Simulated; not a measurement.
**NiTe2 (Melonite) under changes of volume**

One of the cells (22.795 Å³/atom); the others are scaled copies at fixed shape and fractional positions:

```xyz
3
Lattice="3.8610 0.0000 0.0000 -1.9305 3.3437 0.0000 0.0000 0.0000 5.2970" Properties=species:S:1:pos:R:3 pbc="T T T"
Te    1.9305    1.1146    3.9727
Te    0.0000    2.2291    1.3242
Ni    0.0000    0.0000    0.0000
```

| Quantity | Value |
| --- | --- |
| Program | unnamed code |
| Functional | PBEsol |
| Potentials or basis | all-electron LAPW, scalar-relativistic |
| Cutoff | 292 eV (chosen from the basis error) |
| Basis error allowed | 0.001 eV/atom |
| k mesh | 8 × 8 × 5 |
| Occupations | fermi-dirac, width 0.05 eV |
| Spin | collinear spin, ferromagnetic start |
| Starting moments | [0.0, 0.0, 1.0] μB |

| volume (Å³/atom) | energy over the lowest point (meV/atom) | pressure (GPa) | largest force (eV/Å) |
| --- | --- | --- | --- |
| 21.427 | 3.54 | 2.3 | 0.222 |
| 21.883 | 0.00 | 0.3 | 0.061 |
| 22.339 | 1.93 | -1.5 | 0.087 |
| 22.795 | 8.71 | -3.1 | 0.223 |
| 23.251 | 19.77 | -4.6 | 0.348 |
| 23.707 | ? | ? | ? |
| 24.163 | 52.85 | -6.9 | 0.567 |

Task: What does the run at 23.707 Å³/atom give?

Result: Energy over the lowest point 34.64 meV/atom; pressure -5.8 GPa; largest force 0.462 eV/Å.

Worked out: A Birch-Murnaghan fit of order 3 (a polynomial in V^(-2/3)) to the other rows has its minimum at 21.94 Å³/atom with B0 = V·E''(V) = 91 GPa and B' = 4.9 at fixed shape and positions, which overstates the stiffness. It gives 34.63 meV/atom at 23.707 Å³/atom, against the run's 34.64, and -dE/dV = -5.8 GPa, against -5.8.

Energies are extrapolated to zero smearing.

Caveats: the starting moments weren't kept.

Cost: 7 timed runs behind this (PBEsol single point; inputs of 3 atoms) needed 22 to 24 s of wall time each (median 23 s), on 4 threads of Arm Neoverse V2. Launch command: `dft run input.yaml --threads 4 --pin off --max-ram 12288MiB --backend cpu --events-out ev --progress --plain --runs-dir out`. The hosts were shared, so the times are rough. The program was a development build.
